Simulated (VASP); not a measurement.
Crystal: HgS.

```xyz
2
Lattice="0.0000 2.9259 2.9259 2.9259 0.0000 2.9259 2.9259 2.9259 0.0000" Properties=species:S:1:pos:R:3 pbc="T T T"
Hg    0.0000    0.0000    0.0000
S     4.3888    4.3888    4.3888
```

Measurements of this composition are mostly on another form, of space group No. 152.

```yaml
Program: VASP 6.6.1
Task: relaxation of cell and atoms
Functional: AM05
Potentials_or_basis: VASP PAW PBE potentials, release 64 (Hg, S)
Cutoff: 600 eV
k_mesh: 8 × 8 × 8
Occupations: fermi-dirac, width 0.05 eV
Spin: no spin polarisation
```

At the start: pressure 1.7 GPa; volume 25.05 Å³/atom.

Where does the relaxation end?

Over 3 steps the energy falls by 3.8 meV/atom and the volume is 25.77 Å³/atom (+2.9 %); space group F-43m (No. 216, to 0.05 Å).

Step by step:
| step | energy change (eV) | largest force (eV/Å) | pressure (GPa) | volume (Å³) |
| --- | --- | --- | --- | --- |
| 1 | 0.0000 | 0.0000 | 1.74 | 50.09 |
| 2 | -0.0066 | 0.0000 | -0.59 | 52.09 |
| 3 | -0.0076 | 0.0000 | 0.00 | 51.54 |

Final structure:
```
Hg S
1.0
     0.00000    2.95375    2.95375
     2.95375    0.00000    2.95375
     2.95375    2.95375    0.00000
Hg S
1 1
Direct
  0.00000 0.00000 0.00000
  0.75000 0.75000 0.75000
```

Caveat: the PAW data sets were made with another functional, which shifts forces and pressure a little.

The AM05 cell relaxation behind this (2 atoms in its input) took 49 s (wall time) on one MPI rank of Intel Xeon Platinum 8488C (Sapphire Rapids). Command: `mpirun -np 1 vasp_std > vasp.out`. The host was shared with other jobs.
